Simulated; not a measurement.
ZrIr: all-electron results

```xyz
2
Lattice="3.3180 0.0000 0.0000 0.0000 3.3180 0.0000 0.0000 0.0000 3.3180" Properties=species:S:1:pos:R:3 pbc="T T T"
Zr    1.6590    1.6590    1.6590
Ir    0.0000    0.0000    0.0000
```

Atom numbers follow the list: Zr1, Ir2.

The cell comes from COD entry 1523583, which wasn't checked; take it as a given geometry.

Spin polarisation is left out, and whether a magnetic state lies lower isn't shown here.

No spin–orbit coupling, which matters for the heavy atoms here.

Levels of theory: DFT, PBEsol, all-electron LAPW, scalar-relativistic; DFT, PBEsol, PAW with the program's default frozen-core files, scalar-relativistic.

For LAPW: a Γ-centred 10×10×10 k mesh, Fermi–Dirac smearing of 0.05 eV, basis error target 0.25 meV/atom, no spin polarisation. PAW takes a cutoff of 420 eV at this cell (files made with PBE, cores remade for this functional). The runs share mesh, smearing and spin set-up. Values come from LAPW unless marked.

```yaml
Pressure_at_this_cell: -8.60 GPa
Band_gap: "none: with an odd electron count and no spin polarisation the bands can't all be full, a metal in this set-up (spin order or a larger cell could open a gap)"
Volume_per_atom: 18.26 Å³
```

Task: Bader charges (from the PAW run): what does the calculation give?

Result: Zr1 +1.58, Ir2 -1.58 e.

Task: Predict this quantity. Löwdin charges (with 0.23 e of the cell spilling out of the atomic basis, so their sizes and signs hang on that basis).

Result: Zr1 0.16, Ir2 0.07 e.

Task: Density of states at the Fermi level (0.2 eV bin): what does the calculation give?

Result: 2.18 states/eV per cell.

Of two timed runs behind this (inputs of 2 atoms), the shorter took 14 s of wall time and the longer 47 s, on one thread of Arm Neoverse V2. Launch command: `dft run input.yaml --threads 1 --pin off --max-ram 3072MiB --backend cpu --events-out ev --progress --plain --runs-dir out`. The hosts were shared, so the times are rough. The program was a development build.
